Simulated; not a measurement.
These are results of DFT PBE, scalar-relativistic, plane waves, PAW, not measurements. Settings: cutoff 420 eV, Γ-centred meshes spaced at most about 0.3 Å⁻¹, and about 0.25 Å⁻¹ or finer for metals (2π included), Gaussian smearing. Spin is collinear in cells that carry moments; the others ran without spin or lost their moments.

These are static total energies at zero pressure.

Compare these two cells of MoBr3, each relaxed at this level.

A. (opposed moments near 1.8 μB on the magnetic atoms; signs in the order of the file + − 0 0 0 0 0 0)

```xyz
8
Lattice="7.5471 0.0000 0.0000 -3.7736 6.5360 0.0000 0.0000 0.0000 6.1611" Properties=species:S:1:pos:R:3 pbc="T T T"
Mo    0.0000    0.0000    0.0000
Mo    0.0000    0.0000    3.0805
Br    5.4567    0.0000    4.6208
Br    1.0452    1.8104    4.6208
Br   -2.7283    4.7256    4.6208
Br    2.7283    4.7256    1.5403
Br    2.0905    0.0000    1.5403
Br   -1.0452    1.8104    1.5403
```

B. (no moments)

```xyz
8
Lattice="7.2158 0.0000 0.0000 -3.6079 6.2491 0.0000 0.0000 0.0000 6.3594" Properties=species:S:1:pos:R:3 pbc="T T T"
Mo    0.0000    0.0000    0.0000
Mo    0.0000    0.0000    3.1797
Br    5.2097    0.0000    4.7696
Br    1.0031    1.7374    4.7696
Br   -2.6048    4.5117    4.7696
Br    2.6048    4.5117    1.5899
Br    2.0062    0.0000    1.5899
Br   -1.0031    1.7374    1.5899
```

Question: Which magnetic state is lower, and by how much?

Answer: A is lower, by 165 meV/atom. The two are one arrangement of atoms in two magnetic states, so this is the energy between those states, with the strain that each brings. A has space group P6_3/mcm (No. 193), 38.0 Å³/atom and a gap of 1.09 eV on its mesh; B has space group P6_3/mcm (No. 193), 35.8 Å³/atom and no gap. Both come from invented guesses. The lowest form computed is the arrangement of A in a distorted form (Pmmn), 8 meV/atom below it.

No dispersion correction is applied, so the spacing and binding between layers, chains or molecules are poorly described (P6_3/mcm at 38.0 Å³/atom, P6_3/mcm at 35.8 Å³/atom), and this can change margins and order among such cells. Kohn–Sham gaps at this level usually fall short of measured ones. The magnetic state reached may not be the lowest.
